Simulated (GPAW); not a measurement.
# CsPbCl3 (Pm-3m) in GPAW: notebook

The runs below take CsPbCl3 through relaxation of cell and atoms, with PBEsol+D3(BJ)+ATM, PBEsol+D4.

All numbers are computed with GPAW 26.7.0; they aren't measurements. Logs are shortened: lines on timing, memory, paths and dates and some standing lists are left out, and cuts for length are marked. The log counts tension as positive stress, the text compression.

## (1) The structure

The structure is cubic, space group Pm-3m (No. 221). The conventional cell has a = 5.605 Å, b = 5.605 Å, c = 5.605 Å, α = 90.00°, β = 90.00°, γ = 90.00°. Pb (site symmetry m-3m) has 6 Cl at 2.80 Å as nearest neighbours. Around Cs (site symmetry m-3m) lie 12 Cl at 3.96 Å. Cl (site symmetry 4/mmm) has 2 Pb at 2.80 Å as nearest neighbours.

## (2) Relaxation of cell and atoms, PBEsol+D3(BJ)+ATM

run.py reads:

```python
from ase import Atoms
from ase.calculators.mixing import SumCalculator
from ase.filters import FrechetCellFilter
from ase.io import write
from ase.optimize import BFGS
from dftd3.ase import DFTD3
from gpaw import GPAW, PW, setup_paths

setup_paths.insert(0, '.')

atoms = Atoms(['Pb', 'Cs', 'Cl', 'Cl', 'Cl'],
              cell=[[5.605, 0.0, 0.0],
                    [0.0, 5.605, 0.0],
                    [0.0, 0.0, 5.605]],
              scaled_positions=[[0.5, 0.5, 0.5],
                                [0.0, 0.0, 0.0],
                                [0.5, 0.0, 0.5],
                                [0.0, 0.5, 0.5],
                                [0.5, 0.5, 0.0]],
              pbc=True)

calc = GPAW(mode=PW(600),
            xc='PBEsol',
            kpts={'size': (5, 5, 5), 'gamma': True},
            occupations={'name': 'fermi-dirac', 'width': 0.05},
            nbands=37,
            convergence={'density': 1e-05, 'forces': 0.0001},
            maxiter=150,
            txt='gpaw.txt')
atoms.calc = SumCalculator([calc, DFTD3(damping='d3bj', params_tweaks=dict(method='pbesol', atm=True))])
opt = BFGS(FrechetCellFilter(atoms), trajectory='relax.traj', logfile='-')
done = opt.run(fmax=0.02, steps=60)
calc.write('gs.gpw')
write('result.traj', atoms)
print('Converged:', done)
print('Cell:', atoms.cell.cellpar().round(4))
print('Volume:', round(atoms.get_volume(), 4))
print(atoms.get_scaled_positions().round(5))
```

Potentials or basis: PAW data sets generated in the run's folder for this functional, pw.

Launch:

```sh
> gpaw-setup -f PBEsol Cl Cs Pb
> OMP_NUM_THREADS=1 python run.py
```

gpaw.txt:

```text
__  _  _
 | _ |_)|_||  |
 |__||  | ||/\| - 26.7.0

Input parameters:
  mode=PW(ecut=600.0),
  convergence={'density': 1e-05, 'forces': 0.0001},
  kpts=MonkhorstPack(size=(5, 5, 5), gamma=True),
  maxiter=150,
  nbands=37,
  occupations=Occupations(name='fermi-dirac', width=0.05),
  xc=XC(name='PBEsol')

Diagonalizing LCAO Hamiltonian
Converting LCAO to pw mode
    .-------------.
   /|             |
  / |             |
 *  |             |
 |  |             |
 | Cl    Pb       |
 |  |   Cl        |
 |  .-------------.
 | /     Cl      /
 |/             /
 Cs------------*

Atoms  # Å, Bohr magnetons
|   | symbol |        x |        y |        z |    initial magnetic moments |
|---|--------|----------|----------|----------|-----------------------------|
| 0 |     Pb | 2.802500 | 2.802500 | 2.802500 | ( 0.0000,  0.0000,  0.0000) |
| 1 |     Cs | 0.000000 | 0.000000 | 0.000000 | ( 0.0000,  0.0000,  0.0000) |
| 2 |     Cl | 2.802500 | 0.000000 | 2.802500 | ( 0.0000,  0.0000,  0.0000) |
| 3 |     Cl | 0.000000 | 2.802500 | 2.802500 | ( 0.0000,  0.0000,  0.0000) |
| 4 |     Cl | 2.802500 | 2.802500 | 0.000000 | ( 0.0000,  0.0000,  0.0000) |

Unit cell  # Å
| periodic |        x |        y |        z |  lengths |    angles |
|----------|----------|----------|----------|----------|-----------|
|      yes | 5.605000 | 0.000000 | 0.000000 | 5.605000 | 90.000000 |
|      yes | 0.000000 | 5.605000 | 0.000000 | 5.605000 | 90.000000 |
|      yes | 0.000000 | 0.000000 | 5.605000 | 5.605000 | 90.000000 |

Number of symmetries: 48
Symmetry operations  # r_c * U_cc + t_c -> r_c
|    | kind |            matrix            |
|----|------|------------------------------|
|  0 |  E   |  1, 0, 0,  0, 1, 0,  0, 0, 1 |
|  1 |  σ   |  1, 0, 0,  0, 1, 0,  0, 0,-1 |
|  2 |  σ   |  1, 0, 0,  0, 0, 1,  0, 1, 0 |
|  3 |  C4  |  1, 0, 0,  0, 0, 1,  0,-1, 0 |
|  4 |  C4  |  1, 0, 0,  0, 0,-1,  0, 1, 0 |
|  5 |  σ   |  1, 0, 0,  0, 0,-1,  0,-1, 0 |
|  6 |  σ   |  1, 0, 0,  0,-1, 0,  0, 0, 1 |
|  7 |  C2  |  1, 0, 0,  0,-1, 0,  0, 0,-1 |
|  8 |  σ   |  0, 1, 0,  1, 0, 0,  0, 0, 1 |
|  9 |  C2  |  0, 1, 0,  1, 0, 0,  0, 0,-1 |
| 10 |  C3  |  0, 1, 0,  0, 0, 1,  1, 0, 0 |
| 11 |  S6  |  0, 1, 0,  0, 0, 1, -1, 0, 0 |
| 12 |  S6  |  0, 1, 0,  0, 0,-1,  1, 0, 0 |
| 13 |  C3  |  0, 1, 0,  0, 0,-1, -1, 0, 0 |
[... 190 lines left out ...]
SCF iterations
|iter     | |      energy | eigst |  dens |force |
|---------|-|-------------|-------|-------|------|
|iter:   1| |  -19.141151 | -0.05 |       |      |
|iter:   2| |  -19.051389 | -1.72 | -1.27 |      |
|iter:   3| |  -18.540234 | -1.83 | -1.32 |      |
|iter:   4| |  -18.524243 | -3.07 | -1.78 |      |
|iter:   5| |  -18.526459c| -4.12 | -2.24 |      |
|iter:   6| |  -18.526723c| -4.96 | -2.92 |      |
|iter:   7| |  -18.526741c| -6.20 | -3.54 |      |
|iter:   8| |  -18.526745c| -7.11 | -3.98 |      |
|iter:   9| |  -18.526745c| -7.47c| -4.84 |      |
|iter:  10| |  -18.526745c| -8.05c| -5.51c|      |
|iter:  11| |  -18.526745c| -8.65c| -5.98c|-22.04c|

Converged in 11 steps
Energy contributions relative to reference atoms: (reference = -816446.376281)

Energy contributions:
  Kinetic:          26.250391
  Coulomb:         -27.302392
  Zero:             -0.012423
  External:          0.000000
  Xc:              -17.462321
  Entropy:          -0.000000
  Spinorbit:         0.000000
  ----------------------------
  Free energy:     -18.526745
  Extrapolated:    -18.526745
[... 33 lines left out ...]
Stress tensor  # eV/Ang^3
|         x |         y |         z |
|-----------|-----------|-----------|
| -0.000099 |  0.000000 |  0.000000 |
|  0.000000 | -0.000099 |  0.000000 |
|  0.000000 |  0.000000 | -0.000099 |

Forces  # eV/Ang
|        x |        y |        z |
|----------|----------|----------|
| -0.00000 | -0.00000 | -0.00000 |  # Pb   0
|  0.00000 |  0.00000 |  0.00000 |  # Cs   1
|  0.00000 | -0.00000 | -0.00000 |  # Cl   2
|  0.00000 | -0.00000 |  0.00000 |  # Cl   3
|  0.00000 | -0.00000 | -0.00000 |  # Cl   4

Interpolating wave functions to new cell

         Cl     Pb
              Cl

                Cl
       Cs

Atoms  # Å, Bohr magnetons
|   | symbol |         x |         y |         z |    initial magnetic moments |
|---|--------|-----------|-----------|-----------|-----------------------------|
| 0 |     Pb |  2.801154 |  2.801154 |  2.801154 | ( 0.0000,  0.0000,  0.0000) |
| 1 |     Cs | -0.000000 | -0.000000 |  0.000000 | ( 0.0000,  0.0000,  0.0000) |
| 2 |     Cl |  2.801154 |  0.000000 |  2.801154 | ( 0.0000,  0.0000,  0.0000) |
| 3 |     Cl | -0.000000 |  2.801154 |  2.801154 | ( 0.0000,  0.0000,  0.0000) |
| 4 |     Cl |  2.801154 |  2.801154 | -0.000000 | ( 0.0000,  0.0000,  0.0000) |

Unit cell  # Å
| periodic |         x |         y |         z |  lengths |    angles |
|----------|-----------|-----------|-----------|----------|-----------|
|      yes |  5.602308 |  0.000000 | -0.000000 | 5.602308 | 90.000000 |
|      yes |  0.000000 |  5.602308 | -0.000000 | 5.602308 | 90.000000 |
|      yes | -0.000000 | -0.000000 |  5.602308 | 5.602308 | 90.000000 |

Number of symmetries: 48
Symmetry operations  # r_c * U_cc + t_c -> r_c
|    | kind |            matrix            |
|----|------|------------------------------|
|  0 |  E   |  1, 0, 0,  0, 1, 0,  0, 0, 1 |
|  1 |  σ   |  1, 0, 0,  0, 1, 0,  0, 0,-1 |
|  2 |  σ   |  1, 0, 0,  0, 0, 1,  0, 1, 0 |
|  3 |  C4  |  1, 0, 0,  0, 0, 1,  0,-1, 0 |
|  4 |  C4  |  1, 0, 0,  0, 0,-1,  0, 1, 0 |
|  5 |  σ   |  1, 0, 0,  0, 0,-1,  0,-1, 0 |
|  6 |  σ   |  1, 0, 0,  0,-1, 0,  0, 0, 1 |
|  7 |  C2  |  1, 0, 0,  0,-1, 0,  0, 0,-1 |
|  8 |  σ   |  0, 1, 0,  1, 0, 0,  0, 0, 1 |
|  9 |  C2  |  0, 1, 0,  1, 0, 0,  0, 0,-1 |
| 10 |  C3  |  0, 1, 0,  0, 0, 1,  1, 0, 0 |
| 11 |  S6  |  0, 1, 0,  0, 0, 1, -1, 0, 0 |
| 12 |  S6  |  0, 1, 0,  0, 0,-1,  1, 0, 0 |
| 13 |  C3  |  0, 1, 0,  0, 0,-1, -1, 0, 0 |
[... 190 lines left out ...]
SCF iterations
|iter     | |      energy | eigst |  dens |force |
|---------|-|-------------|-------|-------|------|
|iter:   1| |  -18.527157 | -3.67 |       |      |
|iter:   2| |  -18.527065 | -5.50 | -2.82 |      |
|iter:   3| |  -18.526623c| -4.99 | -2.87 |      |
|iter:   4| |  -18.526611c| -6.09 | -3.75 |      |
|iter:   5| |  -18.526610c| -6.96 | -4.10 |      |
|iter:   6| |  -18.526611c| -7.43c| -4.47 |      |
|iter:   7| |  -18.526611c| -8.30c| -5.42c|      |
|iter:   8| |  -18.526611c| -8.76c| -6.03c|-23.14c|

Converged in 8 steps
Energy contributions relative to reference atoms: (reference = -816446.376281)

Energy contributions:
  Kinetic:          26.403018
  Coulomb:         -27.424167
  Zero:             -0.012663
  External:          0.000000
  Xc:              -17.492799
  Entropy:          -0.000000
  Spinorbit:         0.000000
  ----------------------------
  Free energy:     -18.526611
  Extrapolated:    -18.526611
[... 33 lines left out ...]
Stress tensor  # eV/Ang^3
|         x |         y |         z |
|-----------|-----------|-----------|
| -0.000328 | -0.000000 |  0.000000 |
| -0.000000 | -0.000328 |  0.000000 |
|  0.000000 |  0.000000 | -0.000328 |

Forces  # eV/Ang
|        x |        y |       z |
|----------|----------|---------|
|  0.00000 | -0.00000 | 0.00000 |  # Pb   0
| -0.00000 |  0.00000 | 0.00000 |  # Cs   1
| -0.00000 | -0.00000 | 0.00000 |  # Cl   2
|  0.00000 |  0.00000 | 0.00000 |  # Cl   3
| -0.00000 | -0.00000 | 0.00000 |  # Cl   4

Interpolating wave functions to new cell

         Cl     Pb
              Cl

                Cl
       Cs

Atoms  # Å, Bohr magnetons
|   | symbol |         x |        y |         z |    initial magnetic moments |
|---|--------|-----------|----------|-----------|-----------------------------|
| 0 |     Pb |  2.773467 | 2.773467 |  2.773467 | ( 0.0000,  0.0000,  0.0000) |
| 1 |     Cs | -0.000000 | 0.000000 | -0.000000 | ( 0.0000,  0.0000,  0.0000) |
| 2 |     Cl |  2.773467 | 0.000000 |  2.773467 | ( 0.0000,  0.0000,  0.0000) |
| 3 |     Cl |  0.000000 | 2.773467 |  2.773467 | ( 0.0000,  0.0000,  0.0000) |
| 4 |     Cl |  2.773467 | 2.773467 |  0.000000 | ( 0.0000,  0.0000,  0.0000) |

Unit cell  # Å
| periodic |        x |        y |        z |  lengths |    angles |
|----------|----------|----------|----------|----------|-----------|
|      yes | 5.546935 | 0.000000 | 0.000000 | 5.546935 | 90.000000 |
|      yes | 0.000000 | 5.546935 | 0.000000 | 5.546935 | 90.000000 |
|      yes | 0.000000 | 0.000000 | 5.546935 | 5.546935 | 90.000000 |

Number of symmetries: 48
Symmetry operations  # r_c * U_cc + t_c -> r_c
|    | kind |            matrix            |
|----|------|------------------------------|
|  0 |  E   |  1, 0, 0,  0, 1, 0,  0, 0, 1 |
|  1 |  σ   |  1, 0, 0,  0, 1, 0,  0, 0,-1 |
|  2 |  σ   |  1, 0, 0,  0, 0, 1,  0, 1, 0 |
|  3 |  C4  |  1, 0, 0,  0, 0, 1,  0,-1, 0 |
|  4 |  C4  |  1, 0, 0,  0, 0,-1,  0, 1, 0 |
|  5 |  σ   |  1, 0, 0,  0, 0,-1,  0,-1, 0 |
|  6 |  σ   |  1, 0, 0,  0,-1, 0,  0, 0, 1 |
|  7 |  C2  |  1, 0, 0,  0,-1, 0,  0, 0,-1 |
|  8 |  σ   |  0, 1, 0,  1, 0, 0,  0, 0, 1 |
|  9 |  C2  |  0, 1, 0,  1, 0, 0,  0, 0,-1 |
| 10 |  C3  |  0, 1, 0,  0, 0, 1,  1, 0, 0 |
| 11 |  S6  |  0, 1, 0,  0, 0, 1, -1, 0, 0 |
| 12 |  S6  |  0, 1, 0,  0, 0,-1,  1, 0, 0 |
| 13 |  C3  |  0, 1, 0,  0, 0,-1, -1, 0, 0 |
[... 251 lines left out ...]
Stress tensor  # eV/Ang^3
|         x |         y |         z |
|-----------|-----------|-----------|
| -0.005405 | -0.000000 |  0.000000 |
| -0.000000 | -0.005405 |  0.000000 |
|  0.000000 |  0.000000 | -0.005405 |

Forces  # eV/Ang
|        x |        y |        z |
|----------|----------|----------|
|  0.00000 |  0.00000 | -0.00000 |  # Pb   0
| -0.00000 | -0.00000 | -0.00000 |  # Cs   1
|  0.00000 | -0.00000 | -0.00000 |  # Cl   2
| -0.00000 |  0.00000 |  0.00000 |  # Cl   3
| -0.00000 |  0.00000 |  0.00000 |  # Cl   4

# Writing to gs.gpw (mode='')
```

Run time: 3.4 min. Hardware: 1 thread of Intel Xeon at 2.50GHz (Skylake/Cascade Lake), shared host; peak memory 0.31 GiB.

Results:

| Item | Value |
| --- | --- |
| Free energy | -19.4410 eV |
| Relaxed volume | 34.13 Å³/atom |
| Relaxed cell | a = 5.547 Å, b = 5.547 Å, c = 5.547 Å, α = 90.00°, β = 90.00°, γ = 90.00° |
| Space group after relaxing (to 0.05 Å) | Pm-3m (No. 221) |
| Energy gained by relaxing | 2.1 meV/atom |
| Ionic steps | 3 |
| Pressure after relaxing | 0.0 GPa |
| Band gap on the k mesh | 2.73 eV, direct |
| Dispersion energy per atom | -0.186 eV |

Step by step:
```
step  energy change (eV)  largest force (eV/Å)  pressure (GPa)  volume (Å³)
   1              0.0000                0.0000           -0.77       176.09
   2             -0.0011                0.0000           -0.73       175.83
   3             -0.0106                0.0000            0.03       170.67
```

Final structure:
```
CELL_PARAMETERS angstrom
5.54693 0.00000 0.00000
0.00000 5.54693 0.00000
0.00000 0.00000 5.54693
ATOMIC_POSITIONS crystal
Pb 0.50000 0.50000 0.50000
Cs 0.00000 0.00000 0.00000
Cl 0.50000 0.00000 0.50000
Cl 0.00000 0.50000 0.50000
Cl 0.50000 0.50000 0.00000
```

Caveat: the real-space grid changes only in steps as the cell moves; spin-orbit coupling is left out, which as a rule narrows the gap of such compounds by several tenths of an eV; an odd mesh through Γ misses points on the zone boundary, where band edges often lie.

## (3) Relaxation of cell and atoms, PBEsol+D4

Changes to run.py since step 2:

```diff
@@ -5,3 +5,3 @@
 from ase.optimize import BFGS
-from dftd3.ase import DFTD3
+from dftd4.ase import DFTD4
 from gpaw import GPAW, PW, setup_paths
@@ -29,3 +29,3 @@
             txt='gpaw.txt')
-atoms.calc = SumCalculator([calc, DFTD3(damping='d3bj', params_tweaks=dict(method='pbesol', atm=True))])
+atoms.calc = SumCalculator([calc, DFTD4(method='pbesol')])
 opt = BFGS(FrechetCellFilter(atoms), trajectory='relax.traj', logfile='-')
```

Potentials or basis: PAW data sets generated in the run's folder for this functional, pw.

Launch:

```sh
> gpaw-setup -f PBEsol Cl Cs Pb
> OMP_NUM_THREADS=1 python run.py
```

gpaw.txt:

```text
__  _  _
 | _ |_)|_||  |
 |__||  | ||/\| - 26.7.0

Input parameters:
  mode=PW(ecut=600.0),
  convergence={'density': 1e-05, 'forces': 0.0001},
  kpts=MonkhorstPack(size=(5, 5, 5), gamma=True),
  maxiter=150,
  nbands=37,
  occupations=Occupations(name='fermi-dirac', width=0.05),
  xc=XC(name='PBEsol')

Diagonalizing LCAO Hamiltonian
Converting LCAO to pw mode
    .-------------.
   /|             |
  / |             |
 *  |             |
 |  |             |
 | Cl    Pb       |
 |  |   Cl        |
 |  .-------------.
 | /     Cl      /
 |/             /
 Cs------------*

Atoms  # Å, Bohr magnetons
|   | symbol |        x |        y |        z |    initial magnetic moments |
|---|--------|----------|----------|----------|-----------------------------|
| 0 |     Pb | 2.802500 | 2.802500 | 2.802500 | ( 0.0000,  0.0000,  0.0000) |
| 1 |     Cs | 0.000000 | 0.000000 | 0.000000 | ( 0.0000,  0.0000,  0.0000) |
| 2 |     Cl | 2.802500 | 0.000000 | 2.802500 | ( 0.0000,  0.0000,  0.0000) |
| 3 |     Cl | 0.000000 | 2.802500 | 2.802500 | ( 0.0000,  0.0000,  0.0000) |
| 4 |     Cl | 2.802500 | 2.802500 | 0.000000 | ( 0.0000,  0.0000,  0.0000) |

Unit cell  # Å
| periodic |        x |        y |        z |  lengths |    angles |
[... 323 lines left out ...]
|  4 |  C4  |  1, 0, 0,  0, 0,-1,  0, 1, 0 |
|  5 |  σ   |  1, 0, 0,  0, 0,-1,  0,-1, 0 |
|  6 |  σ   |  1, 0, 0,  0,-1, 0,  0, 0, 1 |
|  7 |  C2  |  1, 0, 0,  0,-1, 0,  0, 0,-1 |
|  8 |  σ   |  0, 1, 0,  1, 0, 0,  0, 0, 1 |
[... 261 lines left out ...]
Forces  # eV/Ang
|        x |        y |        z |
|----------|----------|----------|
| -0.00000 | -0.00000 | -0.00000 |  # Pb   0
|  0.00000 |  0.00000 |  0.00000 |  # Cs   1
| -0.00000 | -0.00000 |  0.00000 |  # Cl   2
|  0.00000 | -0.00000 |  0.00000 |  # Cl   3
| -0.00000 |  0.00000 |  0.00000 |  # Cl   4

Interpolating wave functions to new cell

         Cl     Pb
              Cl

                Cl
       Cs

Atoms  # Å, Bohr magnetons
|   | symbol |         x |         y |         z |    initial magnetic moments |
|---|--------|-----------|-----------|-----------|-----------------------------|
| 0 |     Pb |  2.786111 |  2.786111 |  2.786111 | ( 0.0000,  0.0000,  0.0000) |
| 1 |     Cs |  0.000000 |  0.000000 |  0.000000 | ( 0.0000,  0.0000,  0.0000) |
| 2 |     Cl |  2.786111 | -0.000000 |  2.786111 | ( 0.0000,  0.0000,  0.0000) |
| 3 |     Cl | -0.000000 |  2.786111 |  2.786111 | ( 0.0000,  0.0000,  0.0000) |
| 4 |     Cl |  2.786111 |  2.786111 | -0.000000 | ( 0.0000,  0.0000,  0.0000) |

Unit cell  # Å
| periodic |         x |         y |         z |  lengths |    angles |
|----------|-----------|-----------|-----------|----------|-----------|
|      yes |  5.572223 | -0.000000 | -0.000000 | 5.572223 | 90.000000 |
|      yes | -0.000000 |  5.572223 | -0.000000 | 5.572223 | 90.000000 |
|      yes | -0.000000 | -0.000000 |  5.572223 | 5.572223 | 90.000000 |

Number of symmetries: 48
Symmetry operations  # r_c * U_cc + t_c -> r_c
|    | kind |            matrix            |
|----|------|------------------------------|
|  0 |  E   |  1, 0, 0,  0, 1, 0,  0, 0, 1 |
|  1 |  σ   |  1, 0, 0,  0, 1, 0,  0, 0,-1 |
|  2 |  σ   |  1, 0, 0,  0, 0, 1,  0, 1, 0 |
|  3 |  C4  |  1, 0, 0,  0, 0, 1,  0,-1, 0 |
|  4 |  C4  |  1, 0, 0,  0, 0,-1,  0, 1, 0 |
|  5 |  σ   |  1, 0, 0,  0, 0,-1,  0,-1, 0 |
|  6 |  σ   |  1, 0, 0,  0,-1, 0,  0, 0, 1 |
|  7 |  C2  |  1, 0, 0,  0,-1, 0,  0, 0,-1 |
|  8 |  σ   |  0, 1, 0,  1, 0, 0,  0, 0, 1 |
[... 263 lines left out ...]
Forces  # eV/Ang
|        x |        y |        z |
|----------|----------|----------|
| -0.00000 | -0.00000 |  0.00000 |  # Pb   0
| -0.00000 |  0.00000 |  0.00000 |  # Cs   1
|  0.00000 |  0.00000 |  0.00000 |  # Cl   2
|  0.00000 | -0.00000 | -0.00000 |  # Cl   3
|  0.00000 | -0.00000 | -0.00000 |  # Cl   4

# Writing to gs.gpw (mode='')
```

stdout:

```text
Step          Energy          fmax
BFGS:    0      -19.043094        0.096688
BFGS:    1      -19.043485        0.092134
BFGS:    2      -19.046115        0.001319
Converged: True
Cell: [ 5.5722  5.5722  5.5722 90.     90.     90.    ]
Volume: 173.0157
[[0.5 0.5 0.5]
 [0.  0.  0. ]
 [0.5 0.  0.5]
 [0.  0.5 0.5]
 [0.5 0.5 0. ]]
```

It took 3.4 min on 1 thread of Intel Xeon at 2.50GHz (Skylake/Cascade Lake), shared host; peak memory 0.3 GiB.

What came out:

* Free energy: -19.0461 eV
* Relaxed volume: 34.60 Å³/atom
* Relaxed cell: a = 5.572 Å, b = 5.572 Å, c = 5.572 Å, α = 90.00°, β = 90.00°, γ = 90.00°
* Space group after relaxing (to 0.05 Å): Pm-3m (No. 221)
* Energy gained by relaxing: 0.6 meV/atom
* Ionic steps: 3
* Pressure after relaxing: 0.0 GPa
* Band gap on the k mesh: 2.77 eV, direct
* Dispersion energy per atom: -0.105 eV

The path:
```csv
step,energy change (eV),largest force (eV/Å),pressure (GPa),volume (Å³)
1,0.0000,0.0000,-0.44,176.09
2,-0.0004,0.0000,-0.42,175.94
3,-0.0030,0.0000,0.01,173.02
```

Final structure:
```
CELL_PARAMETERS angstrom
5.57222 0.00000 0.00000
0.00000 5.57222 0.00000
0.00000 0.00000 5.57222
ATOMIC_POSITIONS crystal
Pb 0.50000 0.50000 0.50000
Cs 0.00000 0.00000 0.00000
Cl 0.50000 0.00000 0.50000
Cl 0.00000 0.50000 0.50000
Cl 0.50000 0.50000 0.00000
```

Caveat: the real-space grid changes only in steps as the cell moves; spin-orbit coupling is left out, which as a rule narrows the gap of such compounds by several tenths of an eV; an odd mesh through Γ misses points on the zone boundary, where band edges often lie.
